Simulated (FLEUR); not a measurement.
Crystal: BiBrO.

```
Bi Br O
1.0
     3.91600    0.00000    0.00000
     0.00000    3.91600    0.00000
     0.00000    0.00000    8.07700
Bi Br O
2 2 2
Direct
  0.50000 0.00000 0.84600
  0.00000 0.50000 0.15400
  0.50000 0.00000 0.34700
  0.00000 0.50000 0.65300
  0.50000 0.50000 0.00000
  0.00000 0.00000 0.00000
```

Base run:

```yaml
Program: FLEUR MaX-R8.1 (later development tree)
Functional: r2SCAN
Potentials_or_basis: all-electron
Basis: FLAPW
Kmax: 4.5 1/bohr
k_mesh: 7 × 7 × 4
Occupations: fermi-dirac, width 0.05 eV
Spin: no spin polarisation
```

Its results: band gap on the k mesh 2.56 eV, indirect (least direct gap 2.75 eV).

Question: The run is repeated on the same cell with these changes: functional from r2SCAN to PBEsol. What comes out?

Answer: Band gap on the k mesh 2.09 eV, indirect (least direct gap 2.28 eV).

r2SCAN gives the wider gap, since meta-GGAs in the generalised Kohn-Sham scheme recover part of the derivative discontinuity.

Caveats: spin-orbit coupling is left out, which as a rule narrows the gap of such compounds by several tenths of an eV; the meta-GGA is that of a development version, with a GGA for the radial functions and cores and without core tails (some runs).

Not every run made on this cell is shown here.

Wall-clock times with 6 atoms in the input: r2SCAN band structure, 2.5 min on 4 MPI ranks of Intel Xeon 6975P-C (Granite Rapids); PBEsol band structure, 4.3 min on 4 MPI ranks of Arm Neoverse V1. Each time covers all that its run computed. The hosts were shared, so the times are rough.
